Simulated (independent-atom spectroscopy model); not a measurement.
# Electron backscattering and penetration of CsTlBr₃

Material: CsTlBr₃, density 4.791 g/cm³ (from a DFT-relaxed cell). Monte Carlo simulation with 6000 electron tracks, free-atom Dirac elastic cross sections and the Joy-Luo stopping power; no straggling, secondaries or channelling.

Input settings:

```yaml
task: "sem"
elements: ["Cs", "Tl", "Br"]
counts: [1, 1, 3]
density: 4.791   # g/cm^3
beam_energy: [2, 5, 25]   # keV
tilt: 0   # deg
```

Beam tilt 0° from the normal.

| beam (keV) | backscatter coefficient | mean exit energy / beam energy | depth holding 99 % of tracks (nm) | median deposition depth (nm) | radius holding 90 % of exits (nm) |
| --- | --- | --- | --- | --- | --- |
| 2 | 0.39 | 0.72 | 71 | 20 | 30 |
| 5 | 0.40 | 0.73 | 240 | 72 | 120 |
| 25 | 0.42 | 0.75 | 2900 | 860 | 1500 |

Run: 1.2 s of CPU time on 1 thread of Intel(R) Xeon(R) Processor @ 2.60GHz (shared host), peak memory 0.87 GiB.
